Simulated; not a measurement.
An input (plane waves, PAW) for LaSi that has something wrong with it:

```yaml
crystal:
  lattice:
    - [2.2932988327, -6.7321905657, 0.0]
    - [2.2932988327, 6.7321905657, 0.0]
    - [0.0, 0.0, 6.6389898985]
  atoms:
    - { symbol: La, position: [0.2752207989, 0.7247792011, 0.25] }
    - { symbol: La, position: [0.7247792011, 0.2752207989, 0.75] }
    - { symbol: La, position: [0.5513837945, 0.4486162055, 0.25] }
    - { symbol: La, position: [0.4486162055, 0.5513837945, 0.75] }
    - { symbol: Si, position: [0.0912828287, 0.9087171713, 0.9370757358] }
    - { symbol: Si, position: [0.9087171713, 0.0912828287, 0.0629242642] }
    - { symbol: Si, position: [0.9087171713, 0.0912828287, 0.4370757358] }
    - { symbol: Si, position: [0.0912828287, 0.9087171713, 0.5629242642] }
basis:
  ecutwfc: "400 K"
  ecutrho_ratio: 4
kpoints:
  mp_grid: { grid: [8, 8, 4] }
hamiltonian:
  xc: pbe
scf:
  occupations: { method: gaussian, width: 0.05 }
  max_iter: 75
output:
  forces: true
  stress: true
```

Launched as:
```sh
dft run input.yaml --threads 4 --pin off --max-ram 8192MiB --backend cpu --events-out ev --progress --plain --runs-dir out
```

Question: What is wrong with it?

Answer: A cutoff in the wrong unit. Against the sound input: basis.ecutwfc: 420 → "400 K" (the cap on iterations is only a precaution).

What the program printed:

```
Error: inconsistent input (basis.ecutwfc, kpoints): the smallest per-k basis holds n_pw = 0 plane waves (k-point 1, counted from 0 among those solved) but the deck needs at least 31 band(s) per channel, and no run solves more bands than the smallest per-k basis has plane waves; raise basis.ecutwfc until the smallest per-k basis, which caps the automatic band count, holds at least 31 plane waves
```

The input was refused before any iteration. It ran for 0.06 s on 4 threads of Arm Neoverse V1 (shared host), peak memory 0.078 GiB. The run before the change (PBE, 420 eV, 8×8×4 mesh) gave:

| run | P (GPa) | gap on the mesh (eV) | cell moment (μB) | largest force component (eV/Å) |
| --- | --- | --- | --- | --- |
| sound | 0.0 | metal | – | 0.005 |

The chain of runs began from a structure of the Materials Project database, expanded in volume; all values here are this work's own. Such entries can be computed or ordered models and not known phases.
